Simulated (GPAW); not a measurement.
A run of GPAW 26.7.0 is set up as follows.

File run.py:

```python
from ase.dft.bandgap import bandgap
from ase.io import read, write
from ase.units import GPa
from gpaw import GPAW, PW

atoms = read('HgS.xyz')

calc = GPAW(mode=PW(500),
            xc='PBE',
            kpts={'size': (6, 6, 6), 'gamma': True},
            occupations={'name': 'fermi-dirac', 'width': 0.05},
            nbands=18,
            convergence={'density': 1e-05, 'energy': 1e-05},
            maxiter=100,
            txt='gpaw.txt')
atoms.calc = calc
energy = atoms.get_potential_energy()
forces = atoms.get_forces()
stress = atoms.get_stress()
calc.write('gs.gpw')
write('result.traj', atoms)
print(f'Energy: {energy:.6f} eV')
print('Forces (eV/A):')
print(forces.round(4))
print('Stress (GPa):', (stress / GPa).round(3))
print('Fermi level:', round(calc.get_fermi_level(), 4), 'eV')
print(f'Gap: {bandgap(calc)[0]:.4f} eV, direct: {bandgap(calc, direct=True)[0]:.4f} eV')
```

Contents of HgS.xyz:

```xyz
2
Lattice="0.0000000000 2.9258500000 2.9258500000 2.9258500000 0.0000000000 2.9258500000 2.9258500000 2.9258500000 0.0000000000" Properties=species:S:1:pos:R:3 pbc="T T T"
Hg     0.0000000000      0.0000000000      0.0000000000
S      4.3887750000      4.3887750000      4.3887750000
```

Potentials or basis: GPAW PAW data sets (gpaw-data 1.2.1), pw.

The run is started by

```bash
$ OMP_NUM_THREADS=1 python run.py
```

(1) Estimate the pressure.

(2) Estimate the band gap on the k mesh.

Results:

(1) 4.8 GPa.

(2) none (metal or under the smearing width).

Caveat: the cutoff is short for stress and forces, so pressures can be off by a GPa or more.

Cost: the PBE single point behind this (2 atoms in its input) took 8.3 s (wall time) on one thread of AMD EPYC 7R13 (Zen 3). The host was shared with other jobs.
